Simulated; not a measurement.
LaHg: levels with and without spin–orbit coupling

```
La Hg
1.0
     3.83700    0.00000    0.00000
     0.00000    3.83700    0.00000
     0.00000    0.00000    3.83700
La Hg
1 1
Direct
  0.50000 0.50000 0.50000
  0.00000 0.00000 0.00000
```

Atom numbers follow the list: La1, Hg2.

The cell is COD entry 1523850, as deposited and not checked against the literature; nothing was relaxed.

All numbers are computed: DFT, PBE, all-electron LAPW, scalar-relativistic; DFT, PBE, all-electron LAPW, Dirac equation with spin-orbit coupling.

Numerical set-up: a Γ-centred 11×11×11 k mesh, Fermi–Dirac smearing of 0.08 eV, basis error target 1 meV/atom, no spin polarisation.

Levels between -6 and 1 eV, each run counted from its own valence-band top where it has a gap, else its Fermi level. Scalar levels are listed once for both spins; with the coupling every spinor state is counted. Levels near the edges of the range can cross them.

Task: At R (0.500, 0.500, 0.500) the scalar-relativistic levels are -2.77, -2.20 (×3). What are they with spin–orbit coupling?

Result: -2.73 (×2), -2.60 (×2), -2.02 (×4).

Task: At M (0.500, 0.500, 0.000) the scalar-relativistic levels are -4.84, 0.24 (×2), 0.60. What are they with spin–orbit coupling?

Result: -4.75 (×2), 0.03 (×2), 0.35 (×2), 0.63 (×2).

Time and hardware: of two timed runs behind this (inputs of 2 atoms), the shorter took 15 s of wall time and the longer 1.8 min, on one thread of Intel Xeon 6975P-C (Granite Rapids). Launch command: `dft run input.yaml --threads 1 --pin off --max-ram 2048MiB --backend cpu --events-out ev --progress --plain --runs-dir out`. The hosts were shared, so the times are rough. The program was a development build.
